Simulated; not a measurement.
**YRh (Pm-3m): electronic heat capacity and spin susceptibility from the density of states**

Theory: DFT r2SCAN, scalar-relativistic, plane waves, PAW.

Settings: cutoff 500 eV, Γ-centred mesh 12×12×12 on the computed 2-atom cell, Gaussian smearing of 0.10 eV; no spin polarisation.

Relaxed cell: Pm-3m, a = 3.417 Å, b = 3.417 Å, c = 3.417 Å, α = 90.00°, β = 90.00°, γ = 90.00°, 2 atoms in the primitive cell. Whether it is the stable form of this composition wasn't checked.

The density of states at the Fermi level is 0.782 states/eV in the cell of 2 atoms (1 formula unit; both spins, tetrahedra on a 18×18×18 mesh).

Question: What Sommerfeld coefficient and Pauli susceptibility does this give?

Answer: Per formula unit N(E_F) = 0.782 states/eV. γ = (π²/3) k_B² N(E_F) N_A = 2.357 mJ/(mol K²) per state/eV, so γ = 1.8 mJ/(mol K²), a mole of formula units. χ_P = μ_B² N(E_F) N_A = 3.23×10⁻⁵ emu/mol per state/eV gives 2.5×10⁻⁵ emu/mol. This is the bare band result: a measured γ of the same phase is as a rule larger by a factor 1 + λ from phonons and spin fluctuations, the spin part of χ is larger by the Stoner factor, and a measured χ also holds orbital and core terms. N(E_F) at one energy is sensitive to the mesh where the density of states has sharp peaks.

Run time: the r2SCAN single point behind this (2 atoms in its input) took 29 s of wall time on one thread (processor not recorded). Launch command: `dft run input.yaml --threads 1 --pin off --max-ram 2560MiB --backend cpu --events-out ev --progress --plain --runs-dir out`. The program was a development build.
